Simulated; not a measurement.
## CaSnO3: computed DOS

```
Ca Sn O
1.0
     3.94500    0.00000    0.00000
     0.00000    3.94500    0.00000
     0.00000    0.00000    3.94500
Ca Sn O
1 1 3
Direct
  0.00000 0.00000 0.00000
  0.50000 0.50000 0.50000
  0.50000 0.50000 0.00000
  0.00000 0.50000 0.50000
  0.50000 0.00000 0.50000
```

The cell comes from COD entry 1541644, which wasn't checked; take it as a given geometry. It is an old determination, and later ones may differ.

No spin–orbit coupling, which matters for the heavy atoms here.

These are results of DFT, PBE, all-electron LAPW, scalar-relativistic, not measurements.

Sampling and basis: a Γ-centred 6×6×6 k mesh, Fermi–Dirac smearing of 0.01 eV, basis error target 1 meV/atom, no spin polarisation.

States per eV and cell, averaged over 0.6 eV, from -9.5 to 5.3 eV, with energies (bin centres) from the valence-band top; empty bins are left out. The partial columns, the largest 3 alone, are projections on Löwdin-orthogonalised atomic shells (those that the program's projection atoms carry: the occupied ones and, for some elements, an empty d or f shell; other empty shells have no column), summed over atoms of an element. Weights on diffuse s and p shells depend on that basis and aren't pure angular character.

| E (eV) | total | O 2p | Sn 5p | Sn 5s |
| --- | --- | --- | --- | --- |
| -9.3 | 0.03 | 0.02 | 0.00 | 0.01 |
| -8.7 | 0.20 | 0.12 | 0.01 | 0.07 |
| -8.1 | 0.33 | 0.20 | 0.02 | 0.10 |
| -7.5 | 0.55 | 0.33 | 0.03 | 0.14 |
| -6.9 | 0.83 | 0.51 | 0.06 | 0.19 |
| -6.3 | 0.82 | 0.52 | 0.09 | 0.15 |
| -5.7 | 0.53 | 0.36 | 0.09 | 0.05 |
| -5.1 | 0.92 | 0.67 | 0.22 | 0.00 |
| -4.5 | 1.28 | 0.95 | 0.26 | 0.01 |
| -3.9 | 1.26 | 0.95 | 0.18 | 0.02 |
| -3.3 | 3.22 | 2.61 | 0.20 | 0.02 |
| -2.7 | 3.51 | 2.99 | 0.16 | 0.02 |
| -2.1 | 2.74 | 2.46 | 0.07 | 0.01 |
| -1.5 | 5.38 | 5.06 | 0.05 | 0.00 |
| -0.9 | 6.01 | 5.76 | 0.03 | 0.00 |
| -0.3 | 2.38 | 2.32 | 0.01 | 0.00 |
| 3.3 | 0.04 | 0.00 | 0.00 | 0.02 |
| 3.9 | 0.11 | 0.02 | 0.00 | 0.05 |
| 4.5 | 0.18 | 0.03 | 0.01 | 0.07 |
| 5.1 | 0.94 | 0.06 | 0.04 | 0.10 |

Task: Which of the resolved shells contributes most in the top eV of the valence band?

Result: O 2p, with 97 % of all states there; Sn 4d follows with 1 %.

Cost: the run behind this (5 atoms in its input) needed 36 s (wall time) on 2 threads (processor not recorded). The program was a development build.
